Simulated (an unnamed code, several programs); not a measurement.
Energy against volume for an 8-atom cell of LaF₃ started from a crystallographic database, at fixed shape and fractional coordinates, computed by several methods (PBE and r2SCAN, where shown, with plane waves in the unnamed code); the cell shown is that of r2SCAN. With free coordinates or axes held, a curve is too stiff, and on another method's shape its minimum isn't the method's own volume. The symmetry is P6_3/mmc (No. 194, hexagonal); conventional cell a = 4.159 Å, c = 7.341 Å, 13.74 Å³ an atom. La is surrounded by 11 F at 2.40–2.71 Å; F is surrounded by 3 La at 2.40 Å; F is surrounded by 4 La at 2.42–2.71 Å. Spin-unpolarised throughout; all numbers are computed. Energies count from each curve's lowest point; fits are third-order Birch-Murnaghan.

```cif
data_structure
_symmetry_space_group_name_H-M 'P 1'
_symmetry_Int_Tables_number 1
_cell_length_a 4.1587
_cell_length_b 4.1587
_cell_length_c 7.3409
_cell_angle_alpha 90.000
_cell_angle_beta 90.000
_cell_angle_gamma 120.000
_cell_volume 109.95
loop_
_atom_site_label
_atom_site_type_symbol
_atom_site_fract_x
_atom_site_fract_y
_atom_site_fract_z
_atom_site_occupancy
La1 La 0.33333 0.66667 0.25000 1
La2 La 0.66667 0.33333 0.75000 1
F1 F 0.00000 0.00000 0.25000 1
F2 F 0.00000 0.00000 0.75000 1
F3 F 0.33333 0.66667 0.58004 1
F4 F 0.66667 0.33333 0.08004 1
F5 F 0.33333 0.66667 0.91996 1
F6 F 0.66667 0.33333 0.41996 1
```

light PBE (260 eV, its own mesh), on the shape of the cell shown:
```tsv
V (Å³/atom)	E (meV/atom)
12.644	79.49
13.194	37.31
13.744	8.62
14.293	0.00
14.843	31.91
15.393	64.29
```
The points scatter about a smooth fit, as a low cutoff and a light mesh can make them, so no fit is quoted.

Task: PBE, on the shape of its own relaxed cell, gives
```tsv
V (Å³/atom)	E (meV/atom)
13.242	19.68
13.664	4.64
14.087	0.00
14.509	4.03
14.932	15.47
```
What equilibrium volume and bulk modulus follow?

Result: V₀ = 14.09 Å³ an atom and B₀ = 110 GPa.

r2SCAN, on the shape of its own relaxed cell:
```csv
V (Å³/atom),E (meV/atom)
12.919,21.52
13.331,5.11
13.744,0.00
14.156,4.46
14.568,16.99
```
V₀ = 13.75 Å³ an atom and B₀ = 123 GPa.

Wall times with 8 atoms in the input, where recorded: PBE single point (11 runs), 1.2 to 3.7 s each; r2SCAN single point (5 runs), 7.9 to 9.4 s each. They ran on 2 threads of Arm Neoverse V2. Launch command: `dft run input.yaml --threads 2 --pin off --max-ram 3686MiB --backend cpu --events-out ev --progress --plain --runs-dir out`. This isn't a like-for-like benchmark. The hosts were shared, and the unnamed code was a development build.
